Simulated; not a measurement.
## Ba2YCu3O7: reading a single point

```
Ba Y Cu O
1.0
     3.78095    0.00000    0.00000
     0.00000    3.84818    0.00000
     0.00000    0.00000   11.53314
Ba Y Cu O
2 1 3 7
Direct
  0.50000 0.50000 0.18260
  0.50000 0.50000 0.81740
  0.50000 0.50000 0.50000
  0.00000 0.00000 0.00000
  0.00000 0.00000 0.35420
  0.00000 0.00000 0.64580
  0.00000 0.00000 0.15950
  0.00000 0.00000 0.84050
  0.50000 0.00000 0.37730
  0.50000 0.00000 0.62270
  0.00000 0.50000 0.37690
  0.00000 0.50000 0.62310
  0.00000 0.50000 0.00000
```

The numbers come from plane-wave PAW DFT: r2SCAN, no spin polarisation, 500 eV, 9×9×3 Γ-centred k points, fermi-dirac occupations (width 0.0133 eV). Nothing was relaxed.

(1) Describe some of the short contacts.

(2) Metal or insulator?

(3) Is the cell too large or too small?

(4) Where is the largest force?

Origin: a database entry at a rescaled volume.

Answers

(1) Cu–O at 1.84 Å: least valence density 0.86 e/Å³ and ELF 0.28 there. Y–O at 2.36 Å: least valence density 0.35 e/Å³ and ELF 0.14 there. Ba–O at 2.71 Å: least valence density 0.22 e/Å³ and ELF 0.11 there. Both are smooth PAW fields, read partly inside the augmentation spheres.

(2) It is a metal, with about 3 states/eV a cell as the mean within 0.25 eV of the Fermi level, mostly Cu d (46 %) and O p (44 %).

(3) The pressure is 3.3 GPa (compression positive), so with the atoms held at these fractions the cell would first expand. The principal stresses 2.7, 3.4, 3.8 GPa differ, so its shape would change too.

(4) The largest is on O7 (and as large on other atoms): 0.11 eV/Å, components (0.00, 0.00, 0.11). It makes 180° with the line to a nearest neighbour, Cu4 at 1.84 Å, pointing away from it.

The run behind this (13 atoms in its input) took 70 s on one thread (processor not recorded). The program was a development build.
